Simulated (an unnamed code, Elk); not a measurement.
# Ti L2,3-edge absorption of Ti

```
Ti
1.0
     0.00000    2.03000    2.03000
     2.03000    0.00000    2.03000
     2.03000    2.03000    0.00000
Ti
1
Direct
  0.00000 0.00000 0.00000
```

The cell is COD entry 1534878, as deposited and not checked against the literature; nothing was relaxed.

These are results of Elk 11.2.3 with local patches, DFT, PBE, all-electron APW+lo, Dirac cores, scalar-relativistic bands with second-variational spin-orbit coupling, not measurements.

Sampling and basis: a Γ-centred 12×12×12 k mesh, Fermi–Dirac smearing of 0.272 eV, R·Kmax = 8 on the mean sphere radius, lmax = 10, no spin polarisation; the unnamed code's LAPW agrees with Elk's plain run of this crystal in finding no gap (where the two part, Elk's levels and gaps are left out); second-variational spin–orbit splittings of p shells run somewhat low.

The Ti 2p shell is put among the bands by a local orbital, and Im ε is summed over dipole transitions between independent particles: no core hole and no many-body shifts, Lorentzian width 0.27 eV, then smoothed by a Gaussian of σ = 0.45 eV. The mean is that of the xx, yy and zz components. Energies count from the threshold (the core level to the lowest empty state), 436 eV on the Kohn–Sham scale; measured edges lie higher. Transitions from the deeper spin–orbit partner start 5.7 eV higher, and overlap the range shown. Heights depend on the basis, and the smearing of the occupations adds weight just under the threshold. Peak positions grow less certain, by 1 to 2 eV, past some 12 eV over an onset, and fine ripples come from the finite k mesh.

Intensity scaled to 100 at the maximum of the mean:

```tsv
E − threshold (eV)	mean
-1.4	5
-0.9	11
-0.3	22
0.2	40
0.8	58
1.3	69
1.9	77
2.4	85
3.0	94
3.5	100
4.1	80
4.6	52
5.2	39
5.7	40
6.3	44
6.8	46
7.4	47
7.9	51
8.5	59
9.0	65
9.6	59
10.1	43
10.7	35
11.2	33
11.8	31
12.3	27
12.9	24
13.4	24
14.0	24
14.5	25
15.1	24
15.6	21
16.2	19
16.7	19
17.3	20
17.8	21
```

Problem. List the distinct peaks of the mean spectrum (prominence of 5 units or more within this range), on the full energy grid.

Solution. 3.4 eV (100), 9.0 eV (65).

Wall time of the runs: unnamed code, 8.2 s. They ran on one thread of Arm Neoverse N1 (where recorded). Some hosts were shared with other jobs. The unnamed code was a development build.
